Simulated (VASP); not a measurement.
A run of VASP 6.6.1:

File POSCAR:

```
TaF3
1.0
    3.9012000000      0.0000000000      0.0000000000
    0.0000000000      3.9012000000      0.0000000000
    0.0000000000      0.0000000000      3.9012000000
Ta F
1 3
Direct
    0.0000000000      0.0000000000      0.0000000000
    0.0000000000      0.0000000000      0.5000000000
    0.0000000000      0.5000000000      0.0000000000
    0.5000000000      0.0000000000      0.0000000000
```

Contents of INCAR.step1:

```
PREC     = Accurate       # precision mode
ENCUT    = 520            # plane-wave cutoff, eV
EDIFF    = 1E-5           # SCF threshold, eV
ISMEAR   = -1             # smearing method
SIGMA    = 0.05           # smearing width, eV
LREAL    = False          # projectors in reciprocal space
LASPH    = True           # aspherical terms in the spheres
NELM     = 100            # most SCF steps
ALGO     = Normal         # electronic algorithm
ISIF     = 2              # what is computed and relaxed
LWAVE    = True           # write WAVECAR
LCHARG   = False          # write CHGCAR
NBANDS   = 24             # bands
GGA      = PE             # functional
```

File INCAR.step2:

```
PREC     = Accurate       # precision mode
ENCUT    = 520            # plane-wave cutoff, eV
EDIFF    = 1E-7           # SCF threshold, eV
ISMEAR   = -1             # smearing method
SIGMA    = 0.05           # smearing width, eV
LREAL    = False          # projectors in reciprocal space
LASPH    = True           # aspherical terms in the spheres
NELM     = 100            # most SCF steps
ALGO     = Normal         # electronic algorithm
ISIF     = 2              # what is computed and relaxed
LWAVE    = False          # write WAVECAR
LCHARG   = False          # write CHGCAR
GGA      = PE             # functional
LHFCALC  = True           # exact exchange
AEXX     = 0.3            # exact-exchange fraction
PRECFOCK = Fast         
HFRCUT   = -1           
NBANDS   = 24             # bands
ISTART   = 1
```

Contents of KPOINTS:

```
regular mesh
0
Gamma
  4 4 4
```

Potentials or basis: VASP PAW PBE potentials, release 64 (Ta_pv, F).

Command:

```console
$ cat potpaw_PBE.64/Ta_pv/POTCAR potpaw_PBE.64/F/POTCAR > POTCAR
$ cp INCAR.step1 INCAR
$ mpirun -np 1 vasp_std > vasp.out
$ cp INCAR.step2 INCAR
$ mpirun -np 1 vasp_std > vasp.out
```

Hardware: 1 thread of Intel(R) Xeon(R) Platinum 8259CL CPU @ 2.50GHz (Skylake/Cascade Lake), on a shared host.

Task: How long does it take, and how much memory?

Result: Wall time 8.1 min on 1 thread of Intel(R) Xeon(R) Platinum 8259CL CPU @ 2.50GHz (Skylake/Cascade Lake) (shared host), peak memory 0.18 GiB. Counts: scf iterations 11, k points 10.
